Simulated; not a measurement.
## Tuning gaps by epitaxial strain

Plane-wave DFT, PBE, scalar-relativistic PAW potentials, cutoff 420 eV, no spin-orbit coupling; no spin polarisation. Equal strain along a and b of the conventional cell, c and the atoms relaxed; gaps sought over the whole zone.

```csv
crystal,strain: gap (eV)
GaP (F-43m),-4.5 %: 1.141; -3.0 %: 1.315; -1.5 %: 1.481; +0.0 %: 1.583; +1.5 %: 1.343; +3.0 %: 1.111; +4.5 %: 0.887
AlN (P6_3mc),-4.5 %: 4.438; -3.0 %: 4.410; -1.5 %: 4.333; +0.0 %: 4.034; +1.5 %: 3.735; +3.0 %: 3.445; +4.5 %: 3.168
ZnS (F-43m),-3.0 %: 2.034; -2.0 %: 2.032; -1.0 %: 2.025; +0.0 %: 2.018; +1.0 %: 1.933; +2.0 %: 1.852; +3.0 %: 1.775
RbH (Fm-3m),-4.5 %: 2.870; -3.0 %: 2.892; -1.5 %: 2.909; +0.0 %: 2.919; +1.5 %: 2.926; +3.0 %: 2.928; +4.5 %: 2.928
```

What are the slopes on either side of zero strain, and why can they differ?

GaP (F-43m) +68 and -160; AlN (P6_3mc) -199 and -199; ZnS (F-43m) -7 and -85; RbH (Fm-3m) +7 and +5 meV per % (over the first step on the compressive side, then on the tensile side; a positive slope means the gap grows as the plane is stretched). The slope drops from the first side to the second in GaP (F-43m), ZnS (F-43m). The gap is the smallest distance between any valence top and conduction valley, so its slope drops where another pair takes over. In GaP (F-43m), ZnS (F-43m) the shear part of the strain lowers the cubic symmetry and splits a degenerate band edge or a set of equal valleys, and whichever member moves into the gap sets it on each side of zero. In RbH (Fm-3m) the strain splits neither edge to any extent, as for a single band at Γ or valleys along ⟨111⟩. Relaxations kept the strained cell's symmetry, so distortions at large strain weren't sought, and coherent films seldom hold more than 2 to 3 %. Splitting by shear is how strain cuts scattering and transport mass in Si and Ge channels; masses under strain weren't computed. The slope of one pair of band edges is as a rule more reliable than the Kohn–Sham gap, while the strain at which pairs cross shifts with the functional.

Cost: about 14 core-minutes for the runs cited, on Intel Xeon Platinum 8488C (Sapphire Rapids), Arm Neoverse V1 (shared hosts).